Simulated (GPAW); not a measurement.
Crystal: NbC (Niobocarbide).

```
CELL_PARAMETERS angstrom
0.00000 2.23455 2.23455
2.23455 0.00000 2.23455
2.23455 2.23455 0.00000
ATOMIC_POSITIONS crystal
Nb 0.00000 0.00000 0.00000
C 0.50000 0.50000 0.50000
```

* Program: GPAW 26.7.0
* Task: relaxation of cell and atoms
* Functional: revPBE
* Dispersion: D4
* Potentials or basis: the program's PAW data sets (release 1.2.1) made for this functional
* Cutoff: 800 eV
* Basis: pw
* k mesh: 10 × 10 × 10
* Occupations: fermi-dirac, width 0.05 eV
* Spin: no spin polarisation

At the start: pressure -5.3 GPa; volume 11.16 Å³/atom.

Q: How do energy, volume and symmetry change on relaxing?

A: Over 3 steps the energy falls by 3.0 meV/atom and the volume is 10.96 Å³/atom (-1.8 %); space group Fm-3m (No. 225, to 0.05 Å).

The path:
```tsv
step	energy change (eV)	largest force (eV/Å)	pressure (GPa)	volume (Å³)
1	0.0000	0.0000	-5.29	22.32
2	-0.0043	0.0000	-2.95	22.14
3	-0.0060	0.0000	0.06	21.92
```

Final structure:
```xyz
2
Lattice="0.0000 2.2214 2.2214 2.2214 0.0000 2.2214 2.2214 2.2214 0.0000" Properties=species:S:1:pos:R:3 pbc="T T T"
Nb    0.0000    0.0000    0.0000
C     2.2214    2.2214    2.2214
```

Caveat: the real-space grid changes only in steps as the cell moves; pairwise dispersion overbinds metals, which lowers pressure and volume.

Time and hardware: the revPBE+D4 cell relaxation behind this (2 atoms in its input) took 2.4 min of wall time on one thread of Intel Xeon Platinum 8259CL (Skylake/Cascade Lake). The host was shared with other jobs, which can slow a run.
